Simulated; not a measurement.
**Sr2CuO3 under changes of volume**

One of the cells (14.415 Å³/atom); the others are scaled copies at fixed shape and fractional positions:

```
CELL_PARAMETERS angstrom
-1.74250 1.95600 6.34400
1.74250 -1.95600 6.34400
1.74250 1.95600 -6.34400
ATOMIC_POSITIONS crystal
Sr 0.85240 0.35240 0.50000
Sr 0.14760 0.64760 0.50000
Cu 0.50000 0.00000 0.50000
O 0.00000 0.00000 0.00000
O 0.65400 0.15400 0.50000
O 0.34600 0.84600 0.50000
```

- Program: an electronic-structure code
- Functional: LDA
- Potentials or basis: built-in PAW
- Cutoff: 420 eV (not typed: the program's choice for these potentials)
- k mesh: 10 × 10 × 10
- Occupations: fermi-dirac, width 0.05 eV
- Spin: no spin polarisation

```csv
volume (Å³/atom),energy over the lowest point (meV/atom),pressure (GPa),largest force (eV/Å)
13.550,0.00,0.9,0.094
13.838,?,?,?
14.127,6.31,-4.2,0.153
14.415,15.76,-6.3,0.190
14.703,28.80,-8.2,0.256
14.992,45.04,-9.8,0.316
15.280,64.09,-11.3,0.370
```

Problem. What does the run at 13.838 Å³/atom give?

Solution. Energy over the lowest point 0.88 meV/atom; pressure -1.8 GPa; largest force 0.125 eV/Å.

Worked out: A Birch-Murnaghan fit of order 3 (a polynomial in V^(-2/3)) to the other rows has its minimum at 13.64 Å³/atom with B0 = V·E''(V) = 129 GPa and B' = 4.6 at fixed shape and positions, which overstates the stiffness. It gives 0.88 meV/atom at 13.838 Å³/atom, against the run's 0.88, and -dE/dV = -1.8 GPa, against -1.8.

Energies are extrapolated to zero smearing.

Caveats: an odd number of electrons without spin polarisation forces a metal; a magnetic or distorted state may lie lower; the run has no spin polarisation; the PAW data sets come from PBE, with cores solved anew for the run's functional, which leaves a small shift of forces and pressure.

Cost: 7 timed runs behind this (LDA single point; inputs of 6 atoms) took 14 to 26 s of wall time each (median 15 s), on 2 threads of Arm Neoverse V1. Launch command: `dft run input.yaml --threads 2 --pin off --max-ram 5120MiB --backend cpu --events-out ev --progress --plain --runs-dir out`. The hosts were shared, and the program was a development build.
